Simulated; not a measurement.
# A point defect in InGaP2

Method: DFT PBE, scalar-relativistic, plane waves, PAW. Run with 420 eV cutoff, 2×2×2 k-mesh, shifted by half a step, Gaussian smearing of 0.01 eV, collinear spin in charge 0 alone.

Host crystal, relaxed:

```
CELL_PARAMETERS angstrom
2.02667 1.17010 6.64533
-2.02667 1.17010 6.64533
0.00000 -2.34019 6.64533
ATOMIC_POSITIONS crystal
In 0.50053 0.50053 0.50053
Ga 0.00022 0.00022 0.00022
P 0.11949 0.11949 0.11949
P 0.62976 0.62976 0.62976
```

Supercell of 28 atoms, rows in host cell vectors: 2 -1 0; 0 2 -1; -1 0 2. Atoms relax at the host's cell from a start displaced at random by 0.06 Å near the defect, so other minima may exist. The cell is small, so energies carry finite-size errors of tenths of an eV. The host's Kohn–Sham gap is 0.53 eV. Atoms are taken from and returned to the elements' standard states. Charged cells are corrected for image charges with the computed static dielectric tensor (mean 14.4) and aligned with the host's potential at far atoms (alignment terms reach 0.09 eV; the program doubts the alignment in some charges, where it is up to 0.09 eV). No band-filling term is added, and the Fermi level counts from the host's valence band top.

The defect is an interstitial at (0.250, 0.250, 0.250) of the host cell.

```tsv
charge	E_f at the valence band top (eV)	over the neutral state (eV)	moment (μB)	largest move (Å)	atoms near the site
+1	0.77	-0.77	0.00	0.56	1 P at 1.43 Å, 2 Ga at 2.69 Å, 1 In at 2.70 Å, 1 P at 2.81 Å, 1 P at 2.82 Å, 1 P at 2.84 Å
0	1.54	0.00	1.00	0.53	1 P at 1.46 Å, 1 Ga at 2.65 Å, 1 Ga at 2.66 Å, 1 P at 2.75 Å, 1 P at 2.77 Å, 1 In at 2.77 Å, 1 P at 2.92 Å, 1 Ga at 3.14 Å
-1	2.32	0.78	0.00	0.70	1 P at 1.49 Å
```

Among the charges computed the stable one is +1 at the valence band top and stays so across the gap. In charge -1 the extra carrier would gain by moving to a band edge of the host, so it isn't bound in the gap. Other sites of the defect weren't tried.

(1) Which element is it? Judge by the nearest distance in charge 0 and covalent radii.
A. Rh
B. Be
C. H
D. V
E. In

Answers

(1) C. The nearest neighbour is P at 1.46 Å, and the summed covalent radii with P are 2.03 Å for Be, 1.38 Å for H, 2.49 Å for In, 2.49 Å for Rh, 2.60 Å for V, so H fits best. Bonds can miss such sums by a tenth of an ångström or more.

Time and hardware: 8 of the runs behind this needed 4.1 s to 10 min of wall time each (median 29 s), on 1 to 4 threads of AMD EPYC 9R45 (Zen 5) or Arm Neoverse V2 (where recorded). Of these: PBE single point (28 atoms), 4.3 s on 4 threads; PBE relaxation (3 runs, 29 atoms), 99 s to 10 min each on 4 threads. Launch command of the longest: `dft run input.yaml --threads 4 --pin off --max-ram 10240MiB --backend cpu --events-out ev --progress --plain --runs-dir out`. Each time covers all that its run computed. Some machines were shared, and the program was a development build.
